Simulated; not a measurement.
An input for the program (HgS):

Contents of input.yaml:

```yaml
crystal:
  lattice: { a: 5.18143346, b: 5.18143346, c: 5.18143346, alpha: 90.0, beta: 90.0, gamma: 90.0 }
  space_group: 225
  setting: { hermann_mauguin: Fm-3m }
  reduce_to_primitive: true
  atoms:
    - { symbol: Hg, position: [0.0, 0.0, 0.0], spin: 0.5 }
    - { symbol: S, position: [0.5, 0.0, 0.0] }
kpoints:
  mp_grid: { grid: [8, 8, 8] }
scf:
  occupations: { method: fixed }
  lower_state_search: "off"
  max_iter: 100
hamiltonian:
  xc: blyp
  dispersion: d4
  pseudopotentials: { kind: all_electron, datasets: crystal }
magnetization:
  spin_polarized: true
  magnetic_field: 500
output:
  forces: true
  stress: true
  eigenvalues: true
```

Potentials or basis: all-electron PAW datasets made for the crystal.

Launch:

```bash
$ dft run input.yaml --threads 1 --pin off --max-ram 3072MiB --backend cpu --events-out ev --progress --plain --runs-dir out
```

Does this run start?

The run stopped without a result. It printed:

Output:

```text
Error: 2 input errors — fix all and re-run
```

Time and hardware: the run behind this (2 atoms in its input) lasted 0.56 s of wall time on one thread of Intel Xeon Platinum 8375C (Ice Lake), with a peak memory of 0.15 GiB. The host was shared, and the program was a development build.
